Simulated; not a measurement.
YbPd3, one cell by several methods

```
CELL_PARAMETERS angstrom
4.04600 0.00000 0.00000
0.00000 4.04600 0.00000
0.00000 0.00000 4.04600
ATOMIC_POSITIONS crystal
Yb 0.00000 0.00000 0.00000
Pd 0.00000 0.50000 0.50000
Pd 0.50000 0.00000 0.50000
Pd 0.50000 0.50000 0.00000
```

Atoms are numbered in the order listed.

The geometry is COD entry 1522938, unchecked; take it as a test cell.

Spin polarisation is left out, and whether a magnetic state lies lower isn't shown here. Semilocal functionals without U also describe localised f shells poorly.

Spin–orbit coupling is left out, though it moves levels of the heavy atoms by tenths of an eV or more.

Methods: DFT, PBE, PAW with the program's default frozen-core files, scalar-relativistic; DFT, PBE, all-electron PAW with datasets made for the crystal, scalar-relativistic; DFT, PBE, all-electron LAPW, scalar-relativistic.

For PAW: a Γ-centred 8×8×8 k mesh, Fermi–Dirac smearing of 0.08 eV, cutoff 420 eV, no spin polarisation. The crystal-made all-electron datasets (AE datasets) take a cutoff of 300 eV at this cell. LAPW targets a basis error of 0.5 meV/atom. The runs share mesh, smearing and spin set-up. Plane-wave (PAW) pressures include the program's estimate of the Pulay term.

Stress and pressure are positive in compression.

No spin–orbit coupling: at heavy atoms the gradients can be off by tens of per cent for that reason.

In a metal, gradients converge slowly with the k mesh: the values move by tens of per cent from one mesh to another, at times in sign, so only the comparison on one mesh counts.

Levels count from the Fermi level.

```json
{"quantity": "pressure (GPa)", "PAW": "7.34", "AE datasets": "7.30", "LAPW": "7.30"}
{"quantity": "highest filled level at X (eV)", "PAW": "-0.152", "AE datasets": "-0.153", "LAPW": "-0.153"}
{"quantity": "lowest empty level at X (eV)", "PAW": "0.096", "AE datasets": "0.096", "LAPW": "0.096"}
{"quantity": "highest filled level at R (eV)", "PAW": "-0.223", "AE datasets": "-0.221", "LAPW": "-0.221"}
{"quantity": "lowest empty level at R (eV)", "PAW": "1.085", "AE datasets": "1.082", "LAPW": "1.082"}
{"quantity": "field gradient Vzz at Pd2 (10²¹ V/m²)", "PAW": "-7.39", "AE datasets": "-7.28", "LAPW": "–"}
```

PAW's pressure differs from the LAPW value by +0.04 GPa. Datasets made for the crystal and LAPW share parts of one code, so their agreement isn't an independent check.

Run times: 3 timed runs behind this (inputs of 4 atoms) needed 23 s to 2.6 min of wall time each, on one thread (processor not recorded). The program was a development build.
